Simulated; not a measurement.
A 5-atom cell of RbO3I (R3m) from a materials database was relaxed with 4 functionals in a plane-wave code, cell and atoms free, the symmetry of the start kept (meshes: PBE 6×6×6, r2SCAN 6×6×6, PBEsol 6×6×6, LDA 6×6×6). Spin-unpolarised throughout; all numbers are computed.

The PBE result:
```yaml
crystal:
  lattice:
    - [3.24128, 1.87135, 2.74941]
    - [-3.24128, 1.87135, 2.74941]
    - [0.00000, -3.74270, 2.74941]
  atoms:
    - { symbol: Rb, position: [0.50619, 0.50619, 0.50619] }
    - { symbol: I, position: [0.99809, 0.99809, 0.99809] }
    - { symbol: O, position: [0.04124, 0.60494, 0.04124] }
    - { symbol: O, position: [0.04124, 0.04124, 0.60494] }
    - { symbol: O, position: [0.60494, 0.04124, 0.04124] }
```

The symmetry is R3m (No. 160, trigonal); conventional cell a = 6.483 Å, c = 8.248 Å, 20.01 Å³ an atom. Rb is surrounded by 12 O at 3.11–3.60 Å; I is surrounded by 3 O at 1.84 Å; O is surrounded by 1 I at 1.84 Å and 4 Rb at 3.11–3.60 Å.

Problem. Order the functionals by the relaxed volume, smallest first.
A. LDA
B. PBE
C. r2SCAN
D. PBEsol

Solution. A (16.59 Å³/atom), D (18.01 Å³/atom), C (18.72 Å³/atom), B (20.01 Å³/atom).

Problem. What lattice does LDA give?

Solution. a = 6.166 Å, c = 7.559 Å; the volume differs by -17.1 % from PBE's. Rb has 12 O at 2.98–3.22 Å; I has 3 O at 1.83 Å; O has 1 I at 1.83 Å and 4 Rb at 2.98–3.22 Å.

Problem. What lattice does r2SCAN give?

Solution. a = 6.404 Å, c = 7.908 Å; the volume differs by -6.4 % from PBE's. Around Rb lie 12 O at 3.09–3.40 Å; around I lie 3 O at 1.82 Å; around O lie 1 I at 1.82 Å and 4 Rb at 3.09–3.40 Å.

Problem. Held at the r2SCAN cell, what mean stress do LDA and PBE find, and does its sign point to their own minimum?

Solution. Yes. LDA -2.48 GPa, and its relaxed volume is -11.4 % from r2SCAN's; PBE +3.49 GPa, and its relaxed volume is +6.9 % from r2SCAN's. Compression counts positive, so a positive stress asks for a larger cell.

Wall time of the runs with 5 atoms in the input: LDA single point, 4.6 s; PBE band structure, 5 s; PBEsol relaxation, 26 s; LDA relaxation, 27 s; PBE relaxation, 30 s; r2SCAN relaxation, 43 s. They ran on 4 threads of Intel Xeon Platinum 8259CL (Skylake/Cascade Lake). Launch command: `dft run input.yaml --threads 4 --pin off --max-ram 5529MiB --backend cpu --events-out ev --progress --plain --runs-dir out`. Each time covers all that its run computed. The hosts were shared, and the program was a development build.
